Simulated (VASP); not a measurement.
Crystal: GdBi.

```
CELL_PARAMETERS angstrom
0.00000 3.19415 3.19415
3.19415 0.00000 3.19415
3.19415 3.19415 0.00000
ATOMIC_POSITIONS crystal
Bi 0.50000 0.50000 0.50000
Gd 0.00000 0.00000 0.00000
```

The cell is a database's computed one.

```yaml
Program: VASP 6.6.1
Task: single point
Functional: PBE
Potentials_or_basis: VASP PAW PBE potentials, release 64 (Bi_d, Gd)
Cutoff: 520 eV
k_mesh: 7 × 7 × 7
Occupations: fermi-dirac, width 0.05 eV
Spin: collinear spin, ferromagnetic start
Starting_moments: "[0.0, 7.0] μB"
```

On this cell: pressure 0.4 GPa; largest force zero by symmetry; net moment 6.99 μB per cell; site moments Bi -0.05; Gd +6.77 μB; band gap on the k mesh none (metal or under the smearing width).

The same run follows on a disturbed copy (atoms moved at random, drawn with an rms of 0.05 Å):

```
Bi Gd
1.0
     0.00000    3.19415    3.19415
     3.19415    0.00000    3.19415
     3.19415    3.19415    0.00000
Bi Gd
1 1
Cartesian
  3.1822 3.2347 3.1924
  -0.0199 -0.0395 0.0310
```

Task: What does the disturbed cell give?

Result: The energy (extrapolated to zero smearing) moves by +7.8 meV/atom; pressure 0.5 GPa; largest force 0.359 eV/Å; net moment 6.99 μB per cell; site moments Bi -0.05; Gd +6.77 μB; band gap on the k mesh none (metal or under the smearing width).

Forces on the atoms (eV/Å):
```
Bi  -0.033 -0.332  0.133
Gd   0.033  0.332 -0.133
```

Stress tensor (GPa, compression positive):
```
 0.36 -0.02  0.01
-0.02  0.75  0.06
 0.01  0.06  0.42
```

Caveats: spin-orbit coupling is left out, which moves the levels of the heavy elements; without U or exact exchange the f levels are misplaced, which can shift volumes.

Run times: of two timed runs behind this (PBE single point; inputs of 2 atoms), the shorter needed 2.4 min of wall time and the longer 14 min, on one MPI rank of Intel Xeon 6975P-C (Granite Rapids). Launch command: `mpirun -np 1 vasp_std > vasp.out`. The hosts were shared, so the times are rough.
